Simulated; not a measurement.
## TaAl3: frozen-core PAW against all-electron methods

```
Ta Al
1.0
    -1.91710    1.91710    4.25130
     1.91710   -1.91710    4.25130
     1.91710    1.91710   -4.25130
Ta Al
1 3
Direct
  0.00000 0.00000 0.00000
  0.50000 0.50000 0.00000
  0.75000 0.25000 0.50000
  0.25000 0.75000 0.50000
```

Atoms are numbered in the order listed.

Structure from Materials Project entry mp-869 (possibly hypothetical), not relaxed further.

No spin–orbit coupling, which matters for the heavy atoms here.

Levels of theory: DFT, r2SCAN, PAW with the program's default frozen-core files, scalar-relativistic; DFT, r2SCAN, all-electron PAW with datasets made for the crystal, scalar-relativistic; DFT, r2SCAN, all-electron LAPW, scalar-relativistic.

For PAW: a Γ-centred 12×12×12 k mesh, Fermi–Dirac smearing of 0.08 eV, cutoff 500 eV, no spin polarisation; the PAW files were made with PBE, and the program remakes their frozen cores for this functional. The crystal-made all-electron datasets (AE datasets) take a cutoff of 420 eV at this cell. LAPW targets a basis error of 1 meV/atom. The runs share mesh, smearing and spin set-up. Plane-wave (PAW) pressures include the program's estimate of the Pulay term.

Stress and pressure are positive in compression.

No spin–orbit coupling: at heavy atoms the gradients can be off by tens of per cent for that reason.

In a metal, gradients converge slowly with the k mesh: the values move by tens of per cent from one mesh to another, at times in sign, so only the comparison on one mesh counts.

Levels count from the Fermi level.

```
                             quantity     PAW  AE datasets    LAPW
                       pressure (GPa)    0.15         0.13    0.13
       highest filled level at X (eV)  -2.323       -2.325  -2.325
         lowest empty level at X (eV)   1.342        1.342   1.342
      highest filled level at S0 (eV)  -0.266       -0.268  -0.268
        lowest empty level at S0 (eV)   1.488        1.487   1.487
       highest filled level at Γ (eV)  -2.432       -2.435  -2.435
         lowest empty level at Γ (eV)   0.110        0.112   0.112
field gradient Vzz at Ta1 (10²¹ V/m²)       ?            ?       –
field gradient Vzz at Al2 (10²¹ V/m²)    4.24         4.49       –
field gradient Vzz at Al3 (10²¹ V/m²)       ?        -1.04       –
```

Task: Give the missing entry: row "field gradient Vzz at Ta1 (10²¹ V/m²)", column "PAW".

Result: -22.80.

Task: Give the missing entry: row "field gradient Vzz at Ta1 (10²¹ V/m²)", column "AE datasets".

Result: -22.05.

Task: What belongs in the row "field gradient Vzz at Al3 (10²¹ V/m²)", column "PAW"?

Result: -0.99.

Timing: 3 timed runs behind this (inputs of 4 atoms) needed 1.9 to 2.7 min of wall time each, on one thread (processor not recorded). Launch command: `dft run input.yaml --threads 1 --pin off --max-ram 4096MiB --backend cpu --events-out ev --progress --plain --runs-dir out`. The program was a development build.
